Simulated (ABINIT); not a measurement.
Crystal: TiSe2.

```
Se Ti
1.0
     3.53600    0.00000    0.00000
    -1.76800    3.06227    0.00000
     0.00000    0.00000    6.00400
Se Ti
2 1
Cartesian
  1.7680 1.0208 4.4718
  0.0000 2.0415 1.5322
  0.0000 0.0000 0.0000
```

Program: ABINIT 10.8.3 (patched build). Alike in all runs: no spin polarisation; cell as given; cutoff (eV) 408; smearing fermi-dirac 0.05 eV. Hardware: 1 thread of Arm Neoverse V1 (shared host).

Problem. Order these runs on this cell by their wall time, lowest first.
A. task single point; level LDA; potentials or basis JTH PAW LDA v2.0; k mesh 5 × 5 × 3; mesh quality coarse
B. task band structure; level PW91; potentials or basis JTH PAW PBE v2.0; k mesh 9 × 9 × 5; mesh quality not flagged
C. task single point; level PBEsol; potentials or basis JTH PAW PBE v2.0; k mesh 7 × 7 × 4; mesh quality not flagged

Solution. A (8.9 s), C (29 s), B (71 s).

Caveats: some runs use coarse meshes.

Runs at the PBE level aren't shown here.
